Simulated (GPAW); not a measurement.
Runs of GPAW 26.7.0 on GaAs. The structure is hexagonal, space group P6_3mc (No. 186). The conventional cell has a = 3.994 Å, b = 3.994 Å, c = 6.586 Å, α = 90.00°, β = 90.00°, γ = 120.00°. As (site symmetry 3m) has 4 Ga at 2.45 to 2.46 Å as nearest neighbours. Around Ga (site symmetry 3m) lie 4 As at 2.45 to 2.46 Å. Measurements of this composition are mostly on another form, of space group No. 216.

| task | level | potentials or basis | spin | cell | k mesh | cutoff (eV) | maxiter | optimizer | fmax | max steps | band path | other keys | gap on the mesh (eV) | pressure (GPa) | relaxed volume (Å³/atom) | largest force (eV/Å) |
| --- | --- | --- | --- | --- | --- | --- | --- | --- | --- | --- | --- | --- | --- | --- | --- | --- |
| relaxation of cell and atoms | PBEint | PAW data sets generated in the run's folder for this functional, pw | off | relaxed | 6 × 6 × 3 | 600 | 150 | LBFGS | 0.02 eV/Å | 40 | - | - | 0.37 | 0.0 | (a) | 0.01 |
| band structure | r4SCAN | GPAW PAW data sets (gpaw-data 1.2.1), pw | SOC, no magnetisation | as given | 6 × 6 × 3 | 600 | 150 | - | - | - | GMKGALHA,LM,KH | - | 0.72 | 0.0 | - | - |
| band structure | r2SCAN | GPAW PAW data sets (gpaw-data 1.2.1), pw | SOC, no magnetisation | as given | 6 × 6 × 3 | 600 | 150 | - | - | - | GMKGALHA,LM,KH | - | 0.90 | 0.5 | - | 0.02 |
| relaxation of cell and atoms | SCAN+D4 | GPAW PAW data sets (gpaw-data 1.2.1), pw | off | relaxed | 6 × 6 × 3 | 600 | 150 | BFGS | 0.02 eV/Å | 100 | - | - | (b) | 0.0 | 22.60 | 0.02 |
| band structure | PBE | PAW data sets generated in the run's folder for this functional, pw | off | as given | 6 × 6 × 3 | 600 | 150 | - | - | - | GMKGALHA,LM,KH | - | 0.53 | 3.8 | - | 0.02 |
| single point | PBE | GPAW PAW data sets (gpaw-data 1.2.1), pw | off | as given | 10 × 10 × 5 | 600 | 75 | - | - | - | - | several, not listed | 0.54 | 3.8 | - | 0.02 |
| relaxation of cell and atoms | M06-L | GPAW PAW data sets (gpaw-data 1.2.1), pw | off | relaxed | 6 × 6 × 3 | 600 | 150 | BFGS | 0.02 eV/Å | 40 | - | - | 0.62 | 0.0 | (c) | 0.02 |
| relaxation of cell and atoms | r4SCAN | GPAW PAW data sets (gpaw-data 1.2.1), pw | off | relaxed | 6 × 6 × 3 | 600 | 150 | BFGS | 0.02 eV/Å | 60 | - | - | 0.83 | 0.0 | (d) | 0.01 |
| single point | PBE | GPAW PAW data sets (gpaw-data 1.2.1), pw | off | as given | 6 × 6 × 3 | 900 | 60 | - | - | - | - | several, not listed | 0.53 | 3.8 | - | 0.02 |

Alike in all rows: smearing fermi-dirac 0.05 eV.

Task: Estimate the missing entries.

Result: (a) 23.29; (b) 0.84; (c) 23.84; (d) 22.75.

Caveats: the PAW data sets were made with another functional, which shifts forces and pressure a little (some runs); the real-space grid changes only in steps as the cell moves (some runs); spin-orbit coupling was added after a scalar SCF, so levels and gaps hold it while energy, forces, pressure and moments don't (some runs); this program's spin-orbit splittings come out too wide for heavy elements (some runs); an odd mesh through Γ misses points on the zone boundary, where band edges often lie (some runs); the forces don't sum to zero, a sign of grid noise (some runs).

A k mesh can miss the band edges, and rows without SOC leave out spin-orbit coupling on As, Ga.

Time and hardware: 9 timed runs behind this (inputs of 4 atoms) needed 24 s to 12 min of wall time each (median 3 min), on one thread of Arm Neoverse V1 or Arm Neoverse V2. Of these: PBE single point (2 runs), 24 to 56 s each; PBE band structure, 52 s; r2SCAN band structure, 3 min; r4SCAN band structure, 3.7 min; r4SCAN cell relaxation, 7.9 min; M06-L cell relaxation, 12 min. Each time covers all that its run computed. The hosts were shared with other jobs, which can slow a run.
